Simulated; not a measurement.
# GaAgS2: a relaxation

Aim: relax the cell and atoms of GaAgS2.

Program: an electronic-structure code. Level of theory: DFT PBEsol, scalar-relativistic, plane waves, PAW. These are calculated values, not measurements.

## 1. Starting point

The structure is tetragonal, space group I-42d (No. 122). The conventional cell has a = 5.754 Å, b = 5.754 Å, c = 10.295 Å, α = 90.00°, β = 90.00°, γ = 90.00°. Around Ga (site symmetry -4) lie 4 S at 2.24 Å. Ag (site symmetry -4) is surrounded by 4 S at 2.60 Å. S (site symmetry 2) has 2 Ga at 2.24 Å and 2 Ag at 2.60 Å as nearest neighbours.

Structure file:

```cif
data_structure
_symmetry_space_group_name_H-M 'P 1'
_symmetry_Int_Tables_number 1
_cell_length_a 6.5613
_cell_length_b 6.5613
_cell_length_c 6.5613
_cell_angle_alpha 127.986
_cell_angle_beta 127.986
_cell_angle_gamma 76.647
_cell_volume 170.43
loop_
_atom_site_label
_atom_site_type_symbol
_atom_site_fract_x
_atom_site_fract_y
_atom_site_fract_z
_atom_site_occupancy
Ga1 Ga 0.50000 0.50000 0.00000 1
Ga2 Ga 0.25000 0.75000 0.50000 1
Ag1 Ag 0.00000 0.00000 0.00000 1
Ag2 Ag 0.75000 0.25000 0.50000 1
S1 S 0.37500 0.42900 0.55400 1
S2 S 0.57100 0.12500 0.94600 1
S3 S 0.87500 0.82100 0.44600 1
S4 S 0.17900 0.62500 0.05400 1
```

Source of the structure: the Crystallography Open Database.

## 2. A first look at the start

Input file input.yaml:

```yaml
crystal:
  lattice:
    - [-2.877, 2.877, 5.1475]
    - [2.877, -2.877, 5.1475]
    - [2.877, 2.877, -5.1475]
  atoms:
    - { symbol: Ga, position: [0.5, 0.5, 0.0] }
    - { symbol: Ga, position: [0.25, 0.75, 0.5] }
    - { symbol: Ag, position: [0.0, 0.0, 0.0] }
    - { symbol: Ag, position: [0.75, 0.25, 0.5] }
    - { symbol: S, position: [0.375, 0.429, 0.554] }
    - { symbol: S, position: [0.571, 0.125, 0.946] }
    - { symbol: S, position: [0.875, 0.821, 0.446] }
    - { symbol: S, position: [0.179, 0.625, 0.054] }
basis:
  ecutwfc: 420
kpoints:
  mp_grid: { grid: [4, 4, 4] }
hamiltonian:
  xc: pbesol
scf:
  occupations: { method: gaussian, width: 0.1 }
output:
  forces: true
  stress: true
  eigenvalues: true
```

Started as:

```bash
> dft run input.yaml --threads 2 --pin off --max-ram 5120MiB --backend cpu --events-out ev --progress --plain --runs-dir out
```

Output:

```text
Warning: RAYON_NUM_THREADS=2 ignored (pool sized by the plan → 2); use --threads N
Engine: dft, x86_64-unknown-linux-gnu
Pseudopotentials: kind: paw
Pseudopotential: Ga, paw, valence charge 13, recommended cutoff 420 eV (normal), Ga.paw
Pseudopotential: Ag, paw, valence charge 19, recommended cutoff 420 eV (normal), Ag.paw
Pseudopotential: S, paw, valence charge 6, recommended cutoff 420 eV (normal), S.paw
Functional definition: PBEsol
  exchange = pbesol_x
  correlation = pbesol_c
Crystal: 8 atoms, lattice volume = 170.426 Å³
Basis set: ecut = 420 eV, 3329 PW (Γ), exchange–correlation on 90×90×90 points (8 copies of the dense FFT grid, shifted against one another)
Bands: 53, of which v1, the nominal top of the filled ones, is band 44 counted from 1 (43 counted from 0)
Symmetry: 8 space group operations
Space group: I-42d (ITA 122), of the structure as read, at distance tolerance 5.5e-5 Å
k-points: 13 of 64 (time reversal used)
Non-local potential: Ga, projectors of the file, l = 0: 2, l = 1: 2, l = 2: 3, l = 3: 1
Non-local potential: Ag, projectors of the file, l = 0: 3, l = 1: 2, l = 2: 2, l = 3: 1
Non-local potential: S, projectors of the file, l = 0: 2, l = 1: 2, l = 2: 2
PAW form: soft (Blöchl's): semilocal exchange-correlation on the pseudo side does not see the compensation charge
PAW frozen core: Ga, regenerated for the run's functional, and the local potential with it (the file was generated under x = pbe(κ = 0.804, μ = 0.2195149727645171), c = pbe(β = 0.06672455060314922))
PAW frozen core: Ag, regenerated for the run's functional, and the local potential with it (the file was generated under x = pbe(κ = 0.804, μ = 0.2195149727645171), c = pbe(β = 0.06672455060314922))
PAW frozen core: S, regenerated for the run's functional, and the local potential with it (the file was generated under x = pbe(κ = 0.804, μ = 0.2195149727645171), c = pbe(β = 0.06672455060314922))
PAW one-centre angular grid: Ga, 590 points (default); XC on 64 Gauss nodes
PAW one-centre angular grid: Ag, 590 points (default); XC on 64 Gauss nodes
PAW one-centre angular grid: S, 110 points (default); XC on 64 Gauss nodes
Initial density: superposition of atomic densities (neutral atoms: chi_scale 0, normalization atom), corrected by the library's trained network
Initial wavefunctions: pseudopotential atomic-orbital guess
Functional: x = pbesol(κ = 0.804, μ = 0.12345679012345678), c = pbesol(β = 0.046)
SCF iter   1: F=—  HF=-26074.343328 eV  |F-HF|=—  |Δ(HF+E_count)|=         —  Δρ=5.90e-3  dr2=6.91e-2  ethr=1.77e-3  ⟨swp⟩=6.5  Hψ=2612  notcnv=0  defer=1
preconditioner: auto → Resta (q_TF=auto, 2.444 Å⁻¹)  ε∞=5.1  [insulator: Δε(μ)=1.205 eV  Ē_g=11.901 eV  σ=0.100 eV  W_gap=1.00  n_scr=36 (ndim 8)  ℏωp=24.1 eV  f_vac=0.042  D(μ)=0.00/eV (n_scr^D=0)  ε∞_Penn≈5.1]
SCF iter   2: F=—  HF=-26074.325501 eV  |F-HF|=—  |Δ(HF+E_count)|=   1.78e-2  Δρ=1.99e-3  dr2=9.25e-3  ethr=7.85e-5  ⟨swp⟩=2.5  Hψ=1250  notcnv=0  defer=1
SCF iter   3: F=—  HF=-26074.323431 eV  |F-HF|=—  |Δ(HF+E_count)|=   2.07e-3  Δρ=7.18e-4  dr2=1.11e-3  ethr=1.05e-5  ⟨swp⟩=2.0  Hψ=939  notcnv=0
automatic band count: iteration 3 solves 52 bands in place of 53: the levels show a gap, and the empty bands left out lie too high to hold charge; the band table lists the bands solved (type scf.n_extra_bands for more)
SCF iter   4: F=—  HF=-26074.323319 eV  |F-HF|=—  |Δ(HF+E_count)|=   1.12e-4  Δρ=2.72e-4  dr2=1.44e-4  ethr=1.27e-6  ⟨swp⟩=2.1  Hψ=1061  notcnv=0
SCF iter   5: F=—  HF=-26074.323386 eV  |F-HF|=—  |Δ(HF+E_count)|=   6.78e-5  Δρ=1.29e-4  dr2=2.47e-5  ethr=1.63e-7  ⟨swp⟩=2.0  Hψ=1086  notcnv=0
SCF iter   6: F=—  HF=-26074.323460 eV  |F-HF|=—  |Δ(HF+E_count)|=   7.32e-5  Δρ=4.62e-5  dr2=2.60e-6  ethr=2.80e-8  ⟨swp⟩=2.0  Hψ=1110  notcnv=0
SCF iter   7: F=—  HF=-26074.323463 eV  |F-HF|=—  |Δ(HF+E_count)|=   3.92e-6  Δρ=8.51e-6  dr2=1.12e-7  ethr=2.96e-9  ⟨swp⟩=2.0  Hψ=982  notcnv=0
SCF iter   8: F=-26074.323464 eV  HF=-26074.323464 eV  |F-HF|=5.17e-9  |Δ(HF+E_count)|=   1.88e-7  Δρ=1.42e-6  dr2=2.40e-9  ethr=1.14e-10  ⟨swp⟩=8.5  Hψ=2583  notcnv=0
SCF 1 converged in 8 iterations: F = -26074.323464 eV  dr2 = 2.40e-9
SCF converged after 8 iterations
Free energy (F): -26074.323464 eV
Harris-Foulkes:  -26074.323464 eV  (|F-HF|=5.17e-9)
Internal energy: -26074.323464 eV  (E = F + TS)
E sigma→0 (E₀):  -26074.323464 eV
Fermi energy:    7.710310 eV
--- Per-component energies (eV) ---
  E_band       = -904.526742
  E_kinetic    = 1715.415111
  E_local      = -11275.576706  (includes V_loc(G=0)·N_el)
  E_nonlocal   = 1139.894197
  E_hartree    = 5062.080456
  E_xc         = -885.838002
  E_vxc        = -930.539516  (∫ρ·V_xc dr)
  E_paw        = -13913.168166  (= ΣΔE_a)
  E_vpaw       = -1677.880261  (= ΣTr[D̂ρ^β])
  E_aug_tail   = 0.000326  (compensation charges beyond the density's cutoff)
  E_ewald      = -7919.749910
  E_core_change = 2.619231  (= ΣΔE_core)
  E_smearing   = -0.000000  (= −TS)
  E_closure    = -0.000000  (closes the sum)
  Σ components = -26074.323464   (vs F -26074.323464, Δ=0.00e0)
--- Forces (eV/Å), atoms counted from 1 ---
  atom   1  Ga     0.00000000    -0.00000000     0.00000000
  atom   2  Ga     0.00000000     0.00000000     0.00000000
  atom   3  Ag     0.00000000     0.00000000     0.00000000
  atom   4  Ag     0.00000000    -0.00000000     0.00000000
  atom   5  S     -1.12754190     0.00000000    -0.00000000
  atom   6  S     -0.00000000     1.12754190    -0.00000000
  atom   7  S      1.12754190    -0.00000000     0.00000000
  atom   8  S     -0.00000000    -1.12754190    -0.00000000
  max |Σ_I F_I| component: 2.30e-16 eV/Å
--- Stress (GPa, compression-positive) ---
        0.261191       0.000000       0.000000
        0.000000       0.261191       0.000000
        0.000000       0.000000       0.774633
  P = ⅓ Tr σ = 0.4323 GPa (4.323 kbar)
--- Band table (eV; the first three rows and the last of 13) ---
  k-point 0: bands = ["-83.0496", "-83.0495", "-46.6054", "-46.6038", "-46.5754", "-46.5754", "-46.5746", "-46.5746", "-7.8115", "-7.8115", "-7.8069", "-7.5762", "-7.5574", "-7.5574", "-7.4737", "-7.4607", "-7.4545", "-7.4361", "-6.7621", "-4.7735", "-4.7735", "-4.7405", "-0.6219", "2.2155", "2.5758", "2.7156", "2.7156", "2.7411", "3.3074", "3.6250", "3.6250", "3.8025", "4.1519", "4.1519", "4.3385", "4.5075", "4.9517", "4.9750", "5.4471", "5.4471", "5.6023", "6.8359", "6.8359", "7.0763", "8.3443", "9.9091", "10.7121", "11.6419", "12.1989", "12.1989", "12.7743", "12.7743"]
  k-point 1: bands = ["-83.0496", "-83.0495", "-46.6052", "-46.6041", "-46.5753", "-46.5753", "-46.5747", "-46.5747", "-7.8162", "-7.8115", "-7.7886", "-7.6260", "-7.5735", "-7.5609", "-7.4688", "-7.4566", "-7.4557", "-7.4392", "-6.4420", "-5.1052", "-4.8634", "-4.7834", "-0.2384", "1.3953", "2.5625", "2.6714", "2.8341", "3.2511", "3.5679", "3.6900", "3.7658", "3.8589", "4.0711", "4.2450", "4.4416", "4.6251", "4.6659", "4.7681", "5.3558", "5.5852", "5.8863", "6.1361", "6.6080", "6.6588", "9.8061", "10.5474", "10.8750", "11.4075", "11.9678", "12.3862", "12.7575", "13.1290"]
  k-point 2: bands = ["-83.0495", "-83.0495", "-46.6046", "-46.6046", "-46.5750", "-46.5750", "-46.5750", "-46.5750", "-7.8175", "-7.8175", "-7.7237", "-7.7237", "-7.5678", "-7.5678", "-7.4605", "-7.4605", "-7.4476", "-7.4476", "-5.7653", "-5.7653", "-4.8953", "-4.8953", "0.5660", "0.5660", "2.4551", "2.4551", "3.2813", "3.2813", "3.5833", "3.5833", "3.7368", "3.7368", "3.8664", "3.8664", "4.5450", "4.5450", "4.8891", "4.8891", "5.7641", "5.7641", "6.4363", "6.4363", "6.6518", "6.6518", "9.7191", "9.7191", "11.0117", "11.0117", "12.4847", "12.4847", "13.1599", "13.1599"]
  k-point 12: bands = ["-83.0495", "-83.0495", "-46.6046", "-46.6046", "-46.5756", "-46.5756", "-46.5744", "-46.5744", "-7.8144", "-7.8144", "-7.7288", "-7.7288", "-7.5479", "-7.5479", "-7.4720", "-7.4720", "-7.4419", "-7.4419", "-5.8820", "-5.8820", "-4.8118", "-4.8118", "0.7124", "0.7124", "2.9999", "2.9999", "3.2936", "3.2936", "3.3438", "3.3438", "3.6832", "3.6832", "4.0984", "4.0984", "4.2832", "4.2832", "4.7669", "4.7669", "5.7391", "5.7391", "6.0894", "6.0894", "6.3772", "6.3772", "10.5048", "10.5048", "10.5500", "10.5500", "10.9584", "10.9584", "12.1824", "12.1824"]
```

Wall time 3.6 s (2 threads of INTEL XEON PLATINUM 8581C at 2.10GHz (Emerald Rapids), shared host); peak memory 0.52 GiB.

Read-out: pressure 0.4 GPa, largest force 1.13 eV/Å, gap on this mesh 1.27 eV. Stress or forces are large, so a loose relaxation on a coarse mesh comes first.

(Part 1 of 3 ends here.)
